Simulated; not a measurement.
Run this with the program, Python API and show what comes out.

The script reads `ti3o5.yaml`:
```yaml
crystal:
  lattice:
    - [4.876, -1.901, 0.0]
    - [4.876, 1.901, 0.0]
    - [-0.316345, 0.0, 9.436699]
  atoms:
    - { symbol: Ti, position: [0.0538, 0.0538, 0.3659] }
    - { symbol: Ti, position: [0.9462, 0.9462, 0.6341] }
    - { symbol: Ti, position: [0.7786, 0.7786, 0.2669] }
    - { symbol: Ti, position: [0.2214, 0.2214, 0.7331] }
    - { symbol: Ti, position: [0.128, 0.128, 0.044] }
    - { symbol: Ti, position: [0.872, 0.872, 0.956] }
    - { symbol: O, position: [0.953, 0.953, 0.158] }
    - { symbol: O, position: [0.047, 0.047, 0.842] }
    - { symbol: O, position: [0.866, 0.866, 0.441] }
    - { symbol: O, position: [0.134, 0.134, 0.559] }
    - { symbol: O, position: [0.241, 0.241, 0.245] }
    - { symbol: O, position: [0.759, 0.759, 0.755] }
    - { symbol: O, position: [0.588, 0.588, 0.345] }
    - { symbol: O, position: [0.412, 0.412, 0.655] }
    - { symbol: O, position: [0.676, 0.676, 0.06] }
    - { symbol: O, position: [0.324, 0.324, 0.94] }
kpoints:
  mp_grid: { kspacing: 0.3 }
hamiltonian:
  xc: pbesol
scf:
  occupations: { method: cold, width: 0.05 }
output:
  forces: true
  stress: true
relax:
  f_tol: 0.02
  cell: {}
```

Script `ti3o5_convert.py`:
```python
'''Turn an input file for Ti3O5 into a chain of calls.'''

import logging
import sys

import dft as az

logging.basicConfig(stream=sys.stdout, format='[%(levelname)s] %(message)s')
logger = logging.getLogger('dft_job')
logger.setLevel(logging.INFO)

calculation = az.Calculation.from_yaml('ti3o5.yaml')
print(calculation.to_python())
```

`python ti3o5_convert.py` gives:
```text
(
    az.Lattice.of(((4.876, -1.901, 0.0), (4.876, 1.901, 0.0), (-0.316345, 0.0, 9.436699)))
    .atom("Ti", (0.0538, 0.0538, 0.3659))
    .atom("Ti", (0.9462, 0.9462, 0.6341))
    .atom("Ti", (0.7786, 0.7786, 0.2669))
    .atom("Ti", (0.2214, 0.2214, 0.7331))
    .atom("Ti", (0.128, 0.128, 0.044))
    .atom("Ti", (0.872, 0.872, 0.956))
    .atom("O", (0.953, 0.953, 0.158))
    .atom("O", (0.047, 0.047, 0.842))
    .atom("O", (0.866, 0.866, 0.441))
    .atom("O", (0.134, 0.134, 0.559))
    .atom("O", (0.241, 0.241, 0.245))
    .atom("O", (0.759, 0.759, 0.755))
    .atom("O", (0.588, 0.588, 0.345))
    .atom("O", (0.412, 0.412, 0.655))
    .atom("O", (0.676, 0.676, 0.06))
    .atom("O", (0.324, 0.324, 0.94))
    .calculation()
    .kpoints(spacing=0.3)
    .functional("pbesol")
    .occupations(method="cold", width=0.05)
    .relax(force_tolerance=0.02, cell=True)
    .forces()
    .stress()
)
```

The input is only written out: it wasn't run, and its settings aren't tested.

The run behind this (16 atoms in its input) needed 0.5 s of wall time on one thread of Arm Neoverse V1. The host was shared, so the time is rough. The program was a development build.
